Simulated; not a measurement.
# BaMn2As2 (I4/mmm): equation of state

The task here is to estimate one member of a computed series from the others.

Computed with an electronic-structure code (DFT PBE, scalar-relativistic, plane waves, PAW, unless a step's input says otherwise).

**The starting structure**

It takes space group I4/mmm (No. 139, tetragonal). The conventional cell has a = 4.098 Å, b = 4.098 Å, c = 13.324 Å, α = 90.00°, β = 90.00°, γ = 90.00°. Ba (site symmetry 4/mmm) has 8 As at 3.46 Å and 8 Mn at 3.91 Å as nearest neighbours. Mn (site symmetry -4m2) is surrounded by 4 As at 2.50 Å. As (site symmetry 4mm) is surrounded by 4 Mn at 2.50 Å and 4 Ba at 3.46 Å.

Structure file:

```xyz
5
Lattice="-2.0489 2.0489 6.6619 2.0489 -2.0489 6.6619 2.0489 2.0489 -6.6619" Properties=species:S:1:pos:R:3 pbc="T T T"
Ba    0.0000    0.0000    0.0000
Mn    0.0000    2.0489    3.3310
Mn    2.0489    0.0000    3.3310
As    0.0000    0.0000    8.5553
As    0.0000    0.0000    4.7686
```

An earlier run at PBE left this cell at 22.374 Å³/atom and 0.03 GPa (14×14×14 mesh). The large moments point both ways and cancel.

Volume factors to run: 0.980, 1.020, 0.960, 1.040.

The first run:

input.yaml

```yaml
crystal:
  lattice:
    - [-2.0351716694, 2.0351716694, 6.6172375649]
    - [2.0351716694, -2.0351716694, 6.6172375649]
    - [2.0351716694, 2.0351716694, -6.6172375649]
  atoms:
    - { symbol: Ba, position: [0.0, 0.0, 0.0] }
    - { symbol: Mn, position: [0.75, 0.25, 0.5], spin: 3.71 }
    - { symbol: Mn, position: [0.25, 0.75, 0.5], spin: -3.71 }
    - { symbol: As, position: [0.64210098, 0.64210098, 0.0] }
    - { symbol: As, position: [0.35789902, 0.35789902, 0.0] }
basis:
  ecutwfc: 420
  ecutrho_ratio: 4
kpoints:
  mp_grid: { grid: [14, 14, 14] }
hamiltonian:
  xc: pbe
scf:
  occupations: { method: gaussian, width: 0.05 }
output:
  forces: true
  stress: true
  eigenvalues: true
  populations: true
magnetization:
  spin_polarized: true
relax:
  f_tol: 0.01
  max_steps: 40
  cell: { stress_tol: 0.1, fix: [volume] }
```

The run is started by

```bash
$ dft run input.yaml --threads 4 --pin off --max-ram 10240MiB --backend cpu --events-out ev --progress --plain --runs-dir out
```

Steps of the session up to this table: Volume × 0.980; Volume × 1.020; Scaling the volume by 0.960; Volume × 1.040.

One of the session's tables, all rows but one given; the rest of the session is left out.

It belongs to the step «The fit». 

```
volume (Å³/atom)  energy (meV/atom)  pressure (GPa)  gap (eV)  moment of atom 2 (μB)
          21.479               6.01            2.19      0.02                   3.26
          21.926               1.50            1.06      0.06                   3.32
          22.374               0.00            0.03      0.11                   3.37
          22.821                  ?               ?         ?                      ?
          23.269               4.89           -1.73      0.19                   3.47
```

Q: Estimate the row for volume (Å³/atom) = 22.821 from the others.

Worked estimate for «energy (meV/atom)». A straight line through the neighbours (22.374, 0.00) and (23.269, 4.89) gives 0.00 + (4.89 − 0.00) × (22.821 − 22.374) / (23.269 − 22.374) = 2.44; a parabola fitted to 3 rows on both sides gives 1.13.

The run gave: energy (meV/atom): 1.22; pressure (GPa): -0.90; gap (eV): 0.15; moment of atom 2 (μB): 3.42. In «energy (meV/atom)» the line misses by +1.22 and the parabola by -0.09.

Limits of these values: Warnings in the runs' records: stability check not made.

Run times: 5 of the runs behind this (inputs of 5 atoms) took 5.2 to 6.5 min of wall time each (median 6.4 min), on 4 threads of Arm Neoverse V1. The hosts were shared, and the program was a development build.
